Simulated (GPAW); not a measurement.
Crystal: ZnSe (Stilleite).

```
CELL_PARAMETERS angstrom
0.00000 2.83380 2.83380
2.83380 0.00000 2.83380
2.83380 2.83380 0.00000
ATOMIC_POSITIONS crystal
Se 0.75000 0.75000 0.75000
Zn 0.00000 0.00000 0.00000
```

- Program: GPAW 26.7.0
- Task: relaxation of cell and atoms
- Functional: PBEsol
- Dispersion: D3
- Potentials or basis: PAW data sets generated in the run's folder for this functional
- Cutoff: 600 eV
- Basis: pw
- k mesh: 8 × 8 × 8
- Occupations: fermi-dirac, width 0.05 eV
- Spin: no spin polarisation

At the start: pressure -3.1 GPa; volume 22.76 Å³/atom.

**Question.** Where does the relaxation end?

**Answer.** Over 4 steps the energy falls by 10.9 meV/atom and the volume is 21.68 Å³/atom (-4.7 %); space group F-43m (No. 216, to 0.05 Å).

Step by step:
```csv
step,energy change (eV),largest force (eV/Å),pressure (GPa),volume (Å³)
1,0.0000,0.0000,-3.12,45.51
2,-0.0076,0.0000,-2.56,45.08
3,-0.0216,0.0000,0.19,43.25
4,-0.0217,0.0000,-0.01,43.37
```

Final structure:
```
CELL_PARAMETERS angstrom
0.00000 2.78851 2.78851
2.78851 0.00000 2.78851
2.78851 2.78851 0.00000
ATOMIC_POSITIONS crystal
Se 0.75000 0.75000 0.75000
Zn 0.00000 0.00000 0.00000
```

Caveat: the real-space grid changes only in steps as the cell moves.

The PBEsol+D3 cell relaxation behind this (2 atoms in its input) took 67 s of wall time on one thread of Arm Neoverse V1. The host was shared with other jobs, which can slow a run.
